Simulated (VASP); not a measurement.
YHSe:

```xyz
3
Lattice="3.8442 0.0000 0.0000 -1.9221 3.3292 0.0000 0.0000 0.0000 3.9193" Properties=species:S:1:pos:R:3 pbc="T T T"
Y     0.0000    0.0000    0.0000
H     0.0000    2.2195    0.0000
Se    1.9221    1.1097    1.9597
```

The cell comes from a database or a generator and needn't be the stable form of this composition.

Base run:

* Program: VASP 6.6.1
* Functional: PBE
* Potentials or basis: VASP PAW PBE potentials, release 64 (Y_sv, H, Se)
* Cutoff: 520 eV
* k mesh: 5 × 5 × 4
* Occupations: gaussian, width 0.01 eV
* Spin: no spin polarisation

Its results: band gap on the k mesh 1.54 eV, indirect (least direct gap 1.91 eV); pressure 0.1 GPa.

Question: The run is repeated on the same cell with these changes: k mesh from 5 × 5 × 4 to 6 × 6 × 5. What comes out?

Answer: Band gap on the k mesh 1.64 eV, indirect (least direct gap 2.07 eV); pressure -0.1 GPa.

Caveats: an odd mesh through Γ misses points on the zone boundary, where band edges often lie.

Of two timed runs behind this (PBE single point; inputs of 3 atoms), the shorter took 14 s of wall time and the longer 16 s, on one MPI rank of Intel Xeon 6975P-C (Granite Rapids). Launch command: `mpirun -np 1 vasp_std > vasp.out`. The hosts were shared with other jobs, which can slow a run.
